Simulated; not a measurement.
**Two runs on Y**

The cell is COD entry 1539818, as deposited and not checked against the literature; nothing was relaxed. The listed cell was then made from it by scaling, straining or moving an atom.

First run: DFT, PBE, PAW with the program's default frozen-core files, scalar-relativistic.

Command: `dft run input.yaml --threads 1 --pin off --max-ram 2048MiB --backend cpu --events-out ev --progress --plain --runs-dir out` The run took 3.5 s on 1 thread of Arm Neoverse V2 (shared host), peak memory 0.38 GiB.

```yaml
crystal:
  lattice:
    - [3.675682056, 0.0, 0.0]
    - [-1.837841028, 3.1832340367, 0.0]
    - [0.0, 0.0, 5.7854633609]
  atoms:
    - { symbol: "Y", position: [0.3333333333, 0.6666666667, 0.25] }
    - { symbol: "Y", position: [0.6666666667, 0.3333333333, 0.75] }
kpoints:
  mp_grid: { grid: [12, 12, 7] }
scf:
  occupations: { method: fermi_dirac, width: 0.08 }
hamiltonian:
  xc: pbe
  pseudopotentials: { kind: paw }
output:
  forces: true
  stress: true
  eigenvalues: true
  efg: { contact_densities: true }
```

Result: converged; pressure -1.07 GPa; no gap on the k mesh; 6 SCF iterations.

The input is then changed:

```diff
@@ -8,7 +8,7 @@
     - { symbol: "Y", position: [0.6666666667, 0.3333333333, 0.75] }
 kpoints:
-  mp_grid: { grid: [12, 12, 7] }
+  mp_grid: { grid: [4, 4, 2] }
 scf:
-  occupations: { method: fermi_dirac, width: 0.08 }
+  occupations: { method: tetrahedron_uncorrected }
 hamiltonian:
   xc: pbe
@@ -19,3 +19,5 @@
   eigenvalues: true
   efg: { contact_densities: true }
+basis:
+  xc_grid: 4
```

Q: What does the second run give?

A: It converged; energy at zero smearing +73.1 meV/atom from the first run; pressure -0.58 GPa; no gap on the k mesh; 6 SCF iterations.
